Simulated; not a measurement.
A 7-atom cell of CdIn₂Se₄ (I-4) from a materials database, relaxed with r2SCAN. The symmetry is I-4 (No. 82, tetragonal); a = 5.941 Å, c = 11.659 Å in the conventional setting, 29.40 Å³ an atom. Cd has 4 Se at 2.67 Å; In has 4 Se at 2.61 Å; Se has 2 In at 2.61 Å and 1 Cd at 2.67 Å.

```
Cd In Se
1.0
    -2.97065    2.97065    5.82930
     2.97065   -2.97065    5.82930
     2.97065    2.97065   -5.82930
Cd In Se
1 2 4
Direct
  0.00000 0.00000 0.00000
  0.50000 0.50000 0.00000
  0.25000 0.75000 0.50000
  0.86437 0.37316 0.96559
  0.62684 0.59243 0.49121
  0.10123 0.13563 0.50879
  0.40757 0.89877 0.03441
```

5 runs of the program on this cell differ in the functional (and in the settings that go with it). Levels are in eV from each run's valence top; v1 is the last filled band, c1 the first empty one.

Run A, mean stress -0.1 GPa (compression positive):
```tsv
point	v2	v1	c1	c2
Γ	0.00	0.00	2.48	4.51
X	-0.55	-0.47	3.59	3.80
P	-0.63	-0.56	3.98	4.12
N	-0.92	-0.50	4.63	5.06
```

Run B, mean stress 0.0 GPa (compression positive):
```tsv
point	v2	v1	c1	c2
Γ	0.00	0.00	1.46	3.34
X	-0.47	-0.39	2.46	2.64
P	-0.55	-0.48	2.80	2.94
N	-0.85	-0.41	3.37	3.78
```

Run C, mean stress +1.7 GPa (compression positive):
```tsv
point	v2	v1	c1	c2
Γ	0.00	0.00	1.03	2.97
X	-0.47	-0.40	2.03	2.24
P	-0.55	-0.48	2.42	2.54
N	-0.83	-0.41	2.97	3.37
```

Run D, mean stress 0.0 GPa (compression positive):
```tsv
point	v2	v1	c1	c2
Γ	0.00	0.00	1.87	3.85
X	-0.53	-0.44	2.93	3.14
P	-0.60	-0.54	3.31	3.44
N	-0.89	-0.47	3.93	4.36
```

Run E, mean stress -2.5 GPa (compression positive):
```tsv
point	v2	v1	c1	c2
Γ	0.00	0.00	0.81	2.82
X	-0.48	-0.41	1.84	2.07
P	-0.57	-0.50	2.26	2.38
N	-0.85	-0.43	2.83	3.22
```

Q: Match the runs to LDA, PBE, r2SCAN, HSE06, PBE0.

A: A is PBE0, B is r2SCAN, C is PBE, D is HSE06, E is LDA. In order of the gap: LDA 0.81, PBE 1.03, r2SCAN 1.46, HSE06 1.87, PBE0 2.48 eV.

No spin polarisation and no zero-point or thermal motion.

No spin-orbit coupling is included; it can move band edges with weight on the heavy atoms by tenths of an eV.

The stress of a hybrid is loosely converged in these runs.

Wall times with 7 atoms in the input: LDA single point, 27 s on 2 threads; r2SCAN single point, 35 s on 2 threads; PBE band structure, 42 s on 2 threads; PBE relaxation, 96 s on 2 threads; PBE0 single point, 2.5 min on one NVIDIA H100 GPU, with 2 threads; r2SCAN relaxation, 2.7 min on 2 threads; HSE06 single point, 3.7 min on one NVIDIA H100 GPU, with 2 threads. They ran on 2 threads of AMD EPYC 7R13 (Zen 3), plus one NVIDIA H100 GPU for 2 of the runs. Each time covers all that its run computed. The hosts were shared with other jobs. The program was a development build.
